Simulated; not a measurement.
## AlN with Cu replacing Al, one structure, two calculations

Cell: a supercell of AlN (wurtzite type, P6_3mc) built from an entry of the Crystallography Open Database (COD), with the ions relaxed around the defect (PBE).

```cif
data_structure
_symmetry_space_group_name_H-M 'P 1'
_symmetry_Int_Tables_number 1
_cell_length_a 6.2260
_cell_length_b 6.2260
_cell_length_c 9.9620
_cell_angle_alpha 90.000
_cell_angle_beta 90.000
_cell_angle_gamma 120.000
_cell_volume 334.42
loop_
_atom_site_label
_atom_site_type_symbol
_atom_site_fract_x
_atom_site_fract_y
_atom_site_fract_z
_atom_site_occupancy
Cu1 Cu 0.16721 0.33384 0.00668 1
Al2 Al 0.16720 0.33367 0.49521 1
Al3 Al 0.16883 0.83454 0.99876 1
Al4 Al 0.16707 0.83365 0.49993 1
Al5 Al 0.66645 0.33221 0.99877 1
Al6 Al 0.66734 0.33393 0.49993 1
Al7 Al 0.66641 0.83454 0.99876 1
Al8 Al 0.66732 0.83365 0.49993 1
Al9 Al 0.33369 0.16724 0.25013 1
Al10 Al 0.33342 0.16757 0.74974 1
Al11 Al 0.33364 0.66658 0.25014 1
Al12 Al 0.33340 0.66609 0.74970 1
Al13 Al 0.83420 0.16722 0.25014 1
Al14 Al 0.83483 0.16756 0.74975 1
Al15 Al 0.83390 0.66707 0.24809 1
Al16 Al 0.83390 0.66712 0.75045 1
N17 N 0.16714 0.33361 0.21060 1
N18 N 0.16718 0.33369 0.68649 1
N19 N 0.16759 0.83388 0.19086 1
N20 N 0.16527 0.83278 0.68894 1
N21 N 0.66702 0.33337 0.19088 1
N22 N 0.66820 0.33573 0.68895 1
N23 N 0.66697 0.83387 0.19087 1
N24 N 0.66819 0.83277 0.68894 1
N25 N 0.33581 0.16517 0.44190 1
N26 N 0.34096 0.16009 0.93621 1
N27 N 0.33577 0.67081 0.44191 1
N28 N 0.34093 0.68115 0.93614 1
N29 N 0.83009 0.16517 0.44191 1
N30 N 0.81977 0.16006 0.93620 1
N31 N 0.83392 0.66709 0.43912 1
N32 N 0.83392 0.66712 0.94096 1
```

Atoms are numbered from 1 in the order listed; like atoms form one site, named after its first atom.

First run. The numbers come from a DFT calculation (PBE, plane waves and PAW, scalar-relativistic, collinear spin, 420 eV cutoff, Γ-centred 4×4×2 k-points, Fermi–Dirac smearing 0.01 eV, cell charge -1). Start moments as typed (μB): 1 on each Cu, none on the rest.

| site | atom | V_zz (10²¹ V/m²) | η | m (μB) |
| --- | --- | --- | --- | --- |
| Cu | 1 | -7.82 | 0.01 | 0.43 |
| Al3 | 3 | 1.10 | 0.35 | 0.00 |
| Al7 | 7 | 1.11 | 0.35 | 0.00 |
| Al5 | 5 | 1.11 | 0.35 | 0.00 |
| Al9 | 9 | -1.44 | 0.71 | 0.00 |
| Al13 | 13 | -1.44 | 0.72 | 0.00 |
| N17 | 17 | 0.14 | 0.02 | 0.02 |
| N19 | 19 | 0.13 | 0.22 | 0.00 |
| N23 | 23 | 0.13 | 0.20 | 0.00 |
| N21 | 21 | 0.13 | 0.20 | 0.00 |
| N26 | 26 | 2.05 | 0.06 | 0.12 |
| N30 | 30 | 2.05 | 0.06 | 0.12 |
| N28 | 28 | 2.05 | 0.06 | 0.12 |
| N32 | 32 | 0.22 | 0.00 | 0.00 |

Second run. The same atoms and settings, except that a Hubbard term is added (U = 5.0 eV on Cu d).

Task: Given the first result, estimate the second.

Result: 

| site | atom | V_zz | η | change of V_zz | m (μB) |
| --- | --- | --- | --- | --- | --- |
| Cu | 1 | -7.57 | 0.25 | +0.25 | 0.33 |
| Al3 | 3 | 1.05 | 0.37 | -0.05 | 0.00 |
| Al7 | 7 | 1.07 | 0.40 | -0.04 | 0.00 |
| Al5 | 5 | 1.07 | 0.40 | -0.04 | 0.00 |
| Al9 | 9 | -1.47 | 0.71 | -0.03 | 0.00 |
| Al13 | 13 | -1.49 | 0.70 | -0.05 | 0.00 |
| N17 | 17 | 0.075 | 0.55 | – | 0.02 |
| N19 | 19 | 0.13 | 0.35 | 0.00 | 0.00 |
| N23 | 23 | 0.14 | 0.31 | +0.01 | 0.00 |
| N21 | 21 | 0.14 | 0.30 | +0.01 | 0.00 |
| N26 | 26 | 2.66 | 0.07 | +0.61 | 0.15 |
| N30 | 30 | 2.24 | 0.15 | +0.19 | 0.14 |
| N28 | 28 | 2.65 | 0.07 | +0.60 | 0.15 |
| N32 | 32 | 0.19 | 0.14 | -0.03 | 0.00 |

The largest change of V_zz along a kept axis is on N26, from 2.05 to 2.66. The whole tensor moves most on Cu, by 2.67 along its most changed direction. In per cent, |V_zz| changes by -3 on Cu, +9 to +30 on N (all sites that start above 2). Where |V_zz| stays above 0.1 and the axes keep their order, η moves most on Cu, from 0.01 to 0.25. On N21, N23, N19 V_xx and V_yy change places (or their axes turn by over 50°), so the two values of η hide a larger change. On N17 the largest principal value lies along another axis in the second run, so the two V_zz can't be compared directly. The table leaves out 14 of the 28 sites, with |V_zz| up to 0.86; their tensors move by 0.04 at most along any direction. The statements above cover all sites.

The defect repeats with the cell of 32 atoms, so it feels its images: sites between two images don't show the values beside a lone defect, and zeros or small values of η there can come from the images' arrangement. Al and N carry a gradient in the pure host already, so the values there aren't the defect's effect alone. A uniform background compensates the cell's charge. The defect cell has no gap above 0.1 eV on its mesh, so the values can hang on the smearing and the k-mesh.
For the first run: The centre was started off its lattice site, so that it could distort.
For the second run: The run lost most of its start moments on Cu; a state with other moments may lie lower.

Timing: of two timed runs behind this (inputs of 32 atoms), the shorter took 3.7 min of wall time and the longer 5 min, on 4 threads of Arm Neoverse V1 or Intel Xeon 6975P-C (Granite Rapids). Launch command: `dft run input.yaml --threads 4 --pin off --max-ram 8192MiB --backend cpu --events-out ev --progress --plain --runs-dir out`. The machines were shared, so the times are rough. The program was a development build.
